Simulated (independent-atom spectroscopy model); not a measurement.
Simulated microprobe data: single-scattering Monte Carlo (8000 tracks, Dirac elastic cross sections, Joy-Luo stopping), k-ratios against notional pure-element standards, absorption on the way out, no fluorescence or Coster-Kronig feeding. H to Be give no line.

Question: At 10 keV and take-off angle 52.5° a compound of density 4.839 g/cm³ gives the k-ratios P Kα 0.582, Ru Lα 0.375. It holds only these elements. What is its simplest formula?

Answer: The composition follows by iterating the matrix correction: P₄Ru, with mass fractions P 55.1 %, Ru 44.9 %. The matrix corrections, mass fraction over k-ratio, are P 0.95, Ru 1.20; the escaping fractions of the generated X-rays are P 0.93, Ru 0.89.

Run: 2.3 s of CPU time on 1 thread of Intel(R) Xeon(R) Processor @ 2.60GHz (shared host), peak memory 0.87 GiB. The time includes the standards where they had not yet been cached.
